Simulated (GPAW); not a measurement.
## Cu2Se in GPAW: convergence with bands over the usual count

Cu2Se:

```xyz
3
Lattice="0.0000 2.9010 2.9010 2.9010 0.0000 2.9010 2.9010 2.9010 0.0000" Properties=species:S:1:pos:R:3 pbc="T T T"
Se    0.0000    0.0000    0.0000
Cu    1.4505    1.4505    1.4505
Cu    4.3515    4.3515    4.3515
```

The cell comes from a database or a generator and needn't be the stable form of this composition.

| Quantity | Value |
| --- | --- |
| Program | GPAW 26.7.0 |
| Task | convergence study |
| Functional | PBE |
| Potentials or basis | GPAW PAW data sets (gpaw-data 1.2.1) |
| Cutoff | 600 eV |
| Basis | pw |
| k mesh | 8 × 8 × 8 |
| Occupations | fermi-dirac, width 0.05 eV |
| Spin | no spin polarisation |

These are the settings of the first run; the series varies bands over the usual count, with any setting tied to it.

Hardware: 1 thread of Arm Neoverse V1 (shared host).

| bands over the usual count | energy less the tightest run, at zero smearing (meV/atom) | SCF cycles | CPU time (s) | peak memory (GiB) |
| --- | --- | --- | --- | --- |
| 0.72 | 0.00 | 10 | 22 | 0.16 |
| 0.8 | 0.00 | 10 | 24 | 0.17 |
| 0.9 | 0.00 | 10 | 27 | 0.17 |
| 1 | 0.00 | 10 | 30 | 0.17 |
| 1.3 | 0.00 | 10 | 36 | 0.18 |
| 1.7 | 0.00 | 10 | 47 | 0.19 |
| 2.5 | 0.00 | 10 | 71 | 0.2 |

Against the tightest run, the energy stays within 1 meV/atom from 0.72 on. The tightest run that finished is the yardstick and may itself not be fully converged.

Caveat, for the tightest run too: the run has no spin polarisation.
